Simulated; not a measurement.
Al2O3, space group R3m, a frozen displacement of one atom

With the DFT code, driven from Python.

Run as a notebook:

**Cell 1**
```python
import dft as az
import numpy as np
```

**Cell 2**
```python
lattice = az.Lattice.of(
    (1.500843, 0.866512, 5.766714),
    (-1.500843, 0.866512, 5.766714),
    (0.0, -1.733025, 5.766714),
)
sites = [
    ("Al", (0.807061, 0.807061, 0.807061)),
    ("Al", (0.30674, 0.30674, 0.30674)),
    ("O", (0.971827, 0.971827, 0.971827)),
    ("O", (0.417876, 0.417876, 0.417876)),
    ("O", (0.193495, 0.193495, 0.193495)),
]
al2o3 = az.Crystal(lattice=lattice)
for symbol, position in sites:
    al2o3 = al2o3.atom(symbol, position)
```

**Cell 3**
```python
len(al2o3.resolved().sites)
```
Output:
```text
5
```

**Cell 4**
```python
inverse = np.linalg.inv(np.array(al2o3.lattice.vectors))
home = np.array(al2o3.sites[4].position)
values = np.linspace(-0.05, 0.05, 5)
energies, pulls = [], []
for shift in values:
    moved = al2o3.move(4, to=home + shift * inverse[2])
    setup = (
        moved.calculation()
        .pseudopotentials("paw")
        .functional(az.Functional.R2SCAN)
        .basis(630)
        .scf(tolerance=1e-08)
        .mixing("broyden", ndim=4, beta=0.4)
        .occupations("Fixed")
        .kpoints(spacing=0.32)
        .forces()
    )
    summary = setup.run(threads=1).report
    energies.append(summary["free_energy_ev"])
    pulls.append(summary["forces_ev_ang"][4][2])
```

**Cell 5**
```python
print("shift (A)   dE (eV)   force along z (eV/A)")
for shift, e, f in zip(values, energies, pulls):
    print(f"{shift:8.3f} {e - energies[2]:10.5f} {f:12.4f}")
print(f"stiffness from energies {2 * np.polyfit(values, energies, 2)[0]:.3f}, from forces {-np.polyfit(values, pulls, 1)[0]:.3f} eV/A^2")
```
Output:
```text
shift (A)   dE (eV)   force along z (eV/A)
  -0.050    0.02718       1.0531
  -0.025    0.00715       0.5465
   0.000    0.00000       0.0223
   0.025    0.00619      -0.5212
   0.050    0.02624      -1.0869
stiffness from energies 21.371, from forces 21.390 eV/A^2
```

The curvature of the energy gives 21.371 eV/Å² and the slope of the force 21.390 eV/Å², a positive curvature.

These settings explore the input space; cutoff and mesh may be short of convergence. The structure comes from a database of computed cells and needn't be a stable or known phase. All periodic images of the atom move with it, so the curvature is one diagonal element of the zone-centre force constants and no normal mode; a positive value doesn't exclude soft modes in which several atoms move. Hardware and time: 65 s on 1 thread of Arm Neoverse V2, with other jobs on the host, peak memory 0.55 GiB.
